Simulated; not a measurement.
Crystal: Cu3Pt.

```
CELL_PARAMETERS angstrom
3.71000 0.00000 0.00000
0.00000 3.71000 0.00000
0.00000 0.00000 3.71000
ATOMIC_POSITIONS crystal
Pt 0.00000 0.00000 0.00000
Cu 0.50000 0.50000 0.00000
Cu 0.50000 0.00000 0.50000
Cu 0.00000 0.50000 0.50000
```

* Program: an electronic-structure code
* Task: relaxation of cell and atoms
* Functional: PBEsol
* Potentials or basis: all-electron LAPW, scalar-relativistic
* Basis error allowed: 0.002 eV/atom
* k mesh: 7 × 7 × 7
* Occupations: fermi-dirac, width 0.05 eV
* Spin: no spin polarisation

At the start: volume 12.77 Å³/atom.

Problem. How do energy, volume and symmetry change on relaxing?

Solution. Over 4 steps the energy falls by 8.3 meV/atom and the volume is 12.34 Å³/atom (-3.3 %); space group Pm-3m (No. 221, to 0.05 Å).

Step by step:
```csv
step,energy change (eV),largest force (eV/Å),volume (Å³)
1,0.0000,0.0000,51.06
2,-0.0331,0.0000,49.53
3,-0.0334,0.0000,49.36
4,-0.0334,0.0000,49.36
```

Final structure:
```
CELL_PARAMETERS angstrom
3.66827 0.00000 0.00000
0.00000 3.66827 0.00000
0.00000 0.00000 3.66827
ATOMIC_POSITIONS crystal
Pt 0.00000 0.00000 0.00000
Cu 0.50000 0.50000 0.00000
Cu 0.50000 0.00000 0.50000
Cu 0.00000 0.50000 0.50000
```

Time and hardware: the PBEsol cell relaxation behind this (4 atoms in its input) took 28 s on 2 threads of Arm Neoverse V2, with a peak memory of 0.44 GiB. Launch command: `dft run input.yaml --threads 2 --pin off --max-ram 8192MiB --backend cpu --events-out ev --progress --plain --runs-dir out`. The host was shared, and the program was a development build.
